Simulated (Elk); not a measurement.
## Core levels of RbBr

```
CELL_PARAMETERS angstrom
0.00000 3.45595 3.45595
3.45595 0.00000 3.45595
3.45595 3.45595 0.00000
ATOMIC_POSITIONS crystal
Rb 0.00000 0.00000 0.00000
Br 0.50000 0.50000 0.50000
```

Atoms are numbered in the order listed.

Structure from Materials Project entry mp-22867 (possibly hypothetical), not relaxed further.

These are results of Elk 11.2.3 with local patches, DFT, PBE, all-electron APW+lo, Dirac cores, scalar-relativistic bands, not measurements.

The runs use a Γ-centred 7×7×7 k mesh, Fermi–Dirac smearing of 0.0136 eV, R·Kmax = 8 on the mean sphere radius, lmax = 10, no spin polarisation; local orbitals for empty d or f shells were added to the species files; no run of a second program bears this one out, and levels, gaps and moments can depend on Elk's basis and start.

Levels are Kohn–Sham eigenvalues in eV below the valence-band top. Cores are solved by the Dirac equation on point nuclei, without Breit or QED terms; the bands are scalar-relativistic. These are initial-state values: measured binding energies are usually larger (except deep s levels of the heaviest atoms), while splittings and shifts carry over better.

Rb1 (sphere radius 2.60 bohr, 35.40 e inside): 1s 15020.7, 2s 1999.71, 2p1/2 1812.98, 2p3/2 1752.19, 3s 290.39, 3p1/2 223.50, 3p3/2 214.37, 3d3/2 97.36, 3d5/2 95.81

Q: List the core levels of Br2.

A: 1s 13305.0, 2s 1723.73, 2p1/2 1551.36, 2p3/2 1503.86, 3s 229.38, 3p1/2 169.46, 3p3/2 162.62.

Q: What are the spin–orbit splittings of the core shells of Rb1?

A: 2p 60.8 eV, 3p 9.1 eV, 3d 1.5 eV.

Time and hardware: the Elk run behind this (2 atoms in its input) took 84 s (wall time) on one thread of Arm Neoverse V2. Command: `OMP_NUM_THREADS=1 elk`. The host was shared, so the time is rough.
